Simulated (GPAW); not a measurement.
# NbC (Niobocarbide) (Fm-3m) in GPAW: single point with PBE

Aim: the single point of NbC (Niobocarbide) with PBE.

Program: GPAW 26.7.0. These are calculated values, not measurements. Logs are shortened: lines on timing, memory, paths and dates and some standing lists are left out, and cuts for length are marked. The log counts tension as positive stress, the text compression.

### Step 1. Starting point

Symmetry: Fm-3m, No. 225, cubic system. Conventional cell: a = 4.469 Å, b = 4.469 Å, c = 4.469 Å, α = 90.00°, β = 90.00°, γ = 90.00°. Around Nb (site symmetry m-3m) lie 6 C at 2.23 Å. Around C (site symmetry m-3m) lie 6 Nb at 2.23 Å.

### Step 2. Single point, PBE

The input, run.py:

```python
from ase.io import read
from gpaw import PW
from gpaw.dft import DFT

atoms = read('NbC.xyz')

dft = DFT(atoms,
          mode=PW(800),
          xc='PBE',
          kpts={'size': (10, 10, 10), 'gamma': True},
          occupations={'name': 'fermi-dirac', 'width': 0.05},
          nbands=19,
          convergence={'density': 1e-05, 'energy': 1e-05},
          maxiter=150,
          txt='gpaw.txt')
print(f'Energy: {dft.calculate_energy():.6f} eV')
print('Forces (eV/A):')
print(dft.calculate_forces().round(4))
print('Stress (eV/A^3):', dft.calculate_stress().round(6))
dft.write_gpw_file('gs.gpw')
```

The input, NbC.xyz:

```xyz
2
Lattice="0.0000000000 2.2345500000 2.2345500000 2.2345500000 0.0000000000 2.2345500000 2.2345500000 2.2345500000 0.0000000000" Properties=species:S:1:pos:R:3 pbc="T T T"
Nb     0.0000000000      0.0000000000      0.0000000000
C      2.2345500000      2.2345500000      2.2345500000
```

Potentials or basis: GPAW PAW data sets (gpaw-data 1.2.1), pw.

Started as:

```bash
$ OMP_NUM_THREADS=1 python run.py
```

gpaw.txt:

```text
Diagonalizing LCAO Hamiltonian
Converting LCAO to pw mode

              C

       Nb

Atoms  # Å, Bohr magnetons
|   | symbol |        x |        y |        z |    initial magnetic moments |
|---|--------|----------|----------|----------|-----------------------------|
| 0 |     Nb | 0.000000 | 0.000000 | 0.000000 | ( 0.0000,  0.0000,  0.0000) |
| 1 |      C | 2.234550 | 2.234550 | 2.234550 | ( 0.0000,  0.0000,  0.0000) |

Unit cell  # Å
| periodic |        x |        y |        z |  lengths |    angles |
|----------|----------|----------|----------|----------|-----------|
|      yes | 0.000000 | 2.234550 | 2.234550 | 3.160131 | 60.000000 |
|      yes | 2.234550 | 0.000000 | 2.234550 | 3.160131 | 60.000000 |
|      yes | 2.234550 | 2.234550 | 0.000000 | 3.160131 | 60.000000 |

Number of symmetries: 48
Symmetry operations  # r_c * U_cc + t_c -> r_c
|    | kind |            matrix            |
|----|------|------------------------------|
|  0 |  σ   |  1, 0, 0,  1, 0,-1,  1,-1, 0 |
|  1 |  C2  |  1, 0, 0,  1,-1, 0,  1, 0,-1 |
|  2 |  E   |  1, 0, 0,  0, 1, 0,  0, 0, 1 |
|  3 |  σ   |  1, 0, 0,  0, 0, 1,  0, 1, 0 |
|  4 |  C4  |  1, 0,-1,  1, 0, 0,  1,-1, 0 |
|  5 |  S6  |  1, 0,-1,  1,-1, 0,  1, 0, 0 |
|  6 |  σ   |  1, 0,-1,  0, 1,-1,  0, 0,-1 |
|  7 |  C3  |  1, 0,-1,  0, 0,-1,  0, 1,-1 |
|  8 |  S6  |  1,-1, 0,  1, 0, 0,  1, 0,-1 |
|  9 |  C4  |  1,-1, 0,  1, 0,-1,  1, 0, 0 |
| 10 |  C3  |  1,-1, 0,  0,-1, 1,  0,-1, 0 |
| 11 |  σ   |  1,-1, 0,  0,-1, 0,  0,-1, 1 |
| 12 |  σ   |  0, 1, 0,  1, 0, 0,  0, 0, 1 |
| 13 |  C4  |  0, 1, 0,  0, 1,-1, -1, 1, 0 |
| 14 |  C3  |  0, 1, 0,  0, 0, 1,  1, 0, 0 |
| 15 |  S6  |  0, 1, 0, -1, 1, 0,  0, 1,-1 |
| 16 |  C2  |  0, 1,-1,  1, 0,-1,  0, 0,-1 |
| 17 |  σ   |  0, 1,-1,  0, 1, 0, -1, 1, 0 |
| 18 |  S4  |  0, 1,-1,  0, 0,-1,  1, 0,-1 |
| 19 |  C4  |  0, 1,-1, -1, 1, 0,  0, 1, 0 |
| 20 |  C3  |  0, 0, 1,  1, 0, 0,  0, 1, 0 |
| 21 |  σ   |  0, 0, 1,  0, 1, 0,  1, 0, 0 |
| 22 |  S6  |  0, 0, 1,  0,-1, 1, -1, 0, 1 |
| 23 |  C4  |  0, 0, 1, -1, 0, 1,  0,-1, 1 |
| 24 |  S4  |  0, 0,-1,  1, 0,-1,  0, 1,-1 |
| 25 |  C3  |  0, 0,-1,  0, 1,-1,  1, 0,-1 |
| 26 |  C2  |  0, 0,-1,  0,-1, 0, -1, 0, 0 |
| 27 |  S6  |  0, 0,-1, -1, 0, 0,  0,-1, 0 |
| 28 |  S4  |  0,-1, 1,  1,-1, 0,  0,-1, 0 |
| 29 |  C4  |  0,-1, 1,  0, 0, 1, -1, 0, 1 |
| 30 |  C2  |  0,-1, 1,  0,-1, 0,  1,-1, 0 |
| 31 |  σ   |  0,-1, 1, -1, 0, 1,  0, 0, 1 |
| 32 |  C3  |  0,-1, 0,  1,-1, 0,  0,-1, 1 |
| 33 |  S6  |  0,-1, 0,  0, 0,-1, -1, 0, 0 |
| 34 |  S4  |  0,-1, 0,  0,-1, 1,  1,-1, 0 |
| 35 |  C2  |  0,-1, 0, -1, 0, 0,  0, 0,-1 |
| 36 |  C2  | -1, 1, 0,  0, 1, 0,  0, 1,-1 |
| 37 |  S6  | -1, 1, 0,  0, 1,-1,  0, 1, 0 |
| 38 |  S4  | -1, 1, 0, -1, 0, 1, -1, 0, 0 |
| 39 |  C3  | -1, 1, 0, -1, 0, 0, -1, 0, 1 |
| 40 |  S6  | -1, 0, 1,  0, 0, 1,  0,-1, 1 |
| 41 |  C2  | -1, 0, 1,  0,-1, 1,  0, 0, 1 |
| 42 |  C3  | -1, 0, 1, -1, 1, 0, -1, 0, 0 |
| 43 |  S4  | -1, 0, 1, -1, 0, 0, -1, 1, 0 |
| 44 |  C2  | -1, 0, 0,  0, 0,-1,  0,-1, 0 |
| 45 |  i   | -1, 0, 0,  0,-1, 0,  0, 0,-1 |
| 46 |  σ   | -1, 0, 0, -1, 1, 0, -1, 0, 1 |
| 47 |  C2  | -1, 0, 0, -1, 0, 1, -1, 1, 0 |

BZ-sampling:
  Number of BZ points: 1000
  Number of IBZ points: 47

  Monkhorst-Pack size: [10, 10, 10]
  Monkhorst-Pack shift: [0.05, 0.05, 0.05]

K-points  # in reciprocal-cell coordinates
|     |                                coordinates |     weight |
|-----|--------------------------------------------|------------|
|   0 | (  0.00000000,   0.00000000,   0.00000000) | 0.00100000 |
|   1 | (  0.10000000,   0.10000000,   0.00000000) | 0.00600000 |
|   2 | (  0.10000000,   0.10000000,   0.10000000) | 0.00800000 |
|   3 | (  0.20000000,   0.10000000,   0.10000000) | 0.01200000 |
|   4 | (  0.20000000,   0.20000000,   0.00000000) | 0.00600000 |
|   5 | (  0.20000000,   0.20000000,   0.10000000) | 0.02400000 |
|   6 | (  0.20000000,   0.20000000,   0.20000000) | 0.00800000 |
|   7 | (  0.30000000,   0.20000000,   0.10000000) | 0.02400000 |
|   8 | (  0.30000000,   0.20000000,   0.20000000) | 0.02400000 |
|   9 | (  0.30000000,   0.30000000,   0.00000000) | 0.00600000 |
| ... |                                            |            |
|  46 | (  0.50000000,   0.50000000,   0.50000000) | 0.00400000 |

Plane wave coefficients: 1167
Cutoff: 800.0 eV

Spin-components: 1 (collinear spins)
Bands:           19
Projectors:      11
Spin-degeneracy: 2
Datatype:        complex128

Density:
  Valence electrons: 17.0
  Components: 1
  Grid points: [21 21 21]
  Charge: 0.0  # |e|

Potential:
  Grid points: [21 21 21]

species:
  Nb:
    name:    Niobium
    Z:       41.0
    valence: 13
    core:    28
    charge:  0.0  # [|e|]
    compensation charges:
      type: gauss
      rc: 0.40  # [Å]
      lmax: 2
    cutoffs:
      filter: 2.35  # [Å]
      core: 1.51  # [Å]
    projectors
    | kind |    occ | energy [eV] | rcut [Å] |
    |------|--------|-------------|----------|
    |   4s |  2.000 |     -58.361 |    1.323 |
    |   5s |  1.000 |      -3.980 |    1.323 |
    |   4p |  6.000 |     -34.526 |    1.323 |
    |   5p |  0.000 |      -1.111 |    1.323 |
    |   4d |  4.000 |      -3.041 |    1.244 |
    |    d |        |      24.171 |    1.244 |

    Using partial waves for Nb as LCAO basis

  C:
    name:    Carbon
    Z:       6.0
    valence: 4
    core:    2
    charge:  0.0  # [|e|]
    compensation charges:
      type: gauss
      rc: 0.20  # [Å]
      lmax: 2
    cutoffs:
      filter: 1.14  # [Å]
      core: 1.14  # [Å]
    projectors
    | kind |    occ | energy [eV] | rcut [Å] |
    |------|--------|-------------|----------|
    |   2s |  2.000 |     -13.751 |    0.635 |
    |   2p |  2.000 |      -5.284 |    0.635 |
    |    s |        |      13.461 |    0.635 |
    |    p |        |      21.927 |    0.635 |
    |    d |        |       0.000 |    0.635 |

    Using partial waves for C as LCAO basis

Reference energy: -104933.775905  # eV

eigensolver:
  PPCG
  Converge bands: occupied
  niter=2

density mixing:
  MSR1-Mixer
  Pratt-step length: 0.05
  Maximum mixing coefficient: 0.75
  Old densities: 10
  SVD Regularization: 0.005
  Good broyden scale: 1.0
  Trust region scale: 1.0
  Backstep threshold: 4.0
  History deletion threshold: 6.0
  Fourier metric: weight=20.0, sigma=0.015

occupation numbers:
  Fermi-Dirac:
    width: 0.0500  # eV

poisson solver:
  ecut: 6400.0  # eV

xc functional:
  name: PBE with 2 nearest neighbor stencil

convergence criteria:
- Maximum integral of absolute [dens]ity change: 1e-05 electrons / valence electron
- Maximum [total energy] change in last 3 cyles: 1e-05 eV / valence electron
- Maximum integral of absolute [eigenst]ate change: 4e-08 eV^2 / valence electron
maximum number of iterations: 150

SCF iterations
|iter     | |      energy | eigst |  dens |
|---------|-|-------------|-------|-------|
|iter:   1| |  -24.597583 | +0.09 |       |
|iter:   2| |  -23.434066 | -2.17 | -0.73 |
|iter:   3| |  -20.765270 | -1.09 | -0.80 |
|iter:   4| |  -20.734906 | -2.74 | -1.56 |
|iter:   5| |  -20.736286 | -2.91 | -1.82 |
|iter:   6| |  -20.735073 | -4.38 | -2.49 |
|iter:   7| |  -20.735099 | -6.19 | -3.19 |
|iter:   8| |  -20.735100c| -7.49c| -3.92 |
|iter:   9| |  -20.735100c| -8.21c| -4.72 |
|iter:  10| |  -20.735100c| -9.54c| -5.78c|
SCF steps: 10
Energy contributions relative to reference atoms: (reference = -104933.775905)

Energy contributions:
  Kinetic:           8.874554
  Coulomb:         -14.492084
  Zero:             -0.102552
  External:          0.000000
  Xc:              -15.013595
  Entropy:          -0.002847
  Spinorbit:         0.000000
  ----------------------------
  Free energy:     -20.736524
  Extrapolated:    -20.735100

Forces  # eV/Ang
|       x |        y |        z |
|---------|----------|----------|
| 0.00000 | -0.00000 |  0.00000 |  # Nb   0
| 0.00000 |  0.00000 | -0.00000 |  # C    1

Stress tensor  # eV/Ang^3
|         x |         y |         z |
|-----------|-----------|-----------|
| -0.010008 |  0.000000 |  0.000000 |
|  0.000000 | -0.010008 | -0.000000 |
|  0.000000 | -0.000000 | -0.010008 |

Writing to gs.gpw (mode='')

  __  _  _
 | _ |_)|_||  |
 |__||  | ||/\| - 26.7.0

Input parameters:
  mode=PW(ecut=800.0),
  convergence={'density': 1e-05, 'energy': 1e-05},
  kpts=MonkhorstPack(size=(10, 10, 10), gamma=True),
  maxiter=150,
  nbands=19,
  occupations=Occupations(name='fermi-dirac', width=0.05),
  xc=XC(name='PBE')
# Writing to gs.gpw (mode='')
```

Wall time 32 s (1 thread of Intel Xeon Platinum 8259CL at 2.50GHz (Skylake/Cascade Lake), shared host); peak memory 0.16 GiB.

Results:

```yaml
Free_energy: -20.7365 eV
Pressure: 1.6 GPa
Band_gap_on_the_k_mesh: none (metal or under the smearing width)
```

### Step 3. The reference run

An earlier run on the cell as given: functional PBE; potentials or basis GPAW PAW data sets (gpaw-data 1.2.1); cutoff 800 eV; basis pw; k mesh 10 × 10 × 10; occupations fermi-dirac, width 0.05 eV; no spin polarisation.

* Pressure: 1.6 GPa
* Band gap on the k mesh: none (metal or under the smearing width)
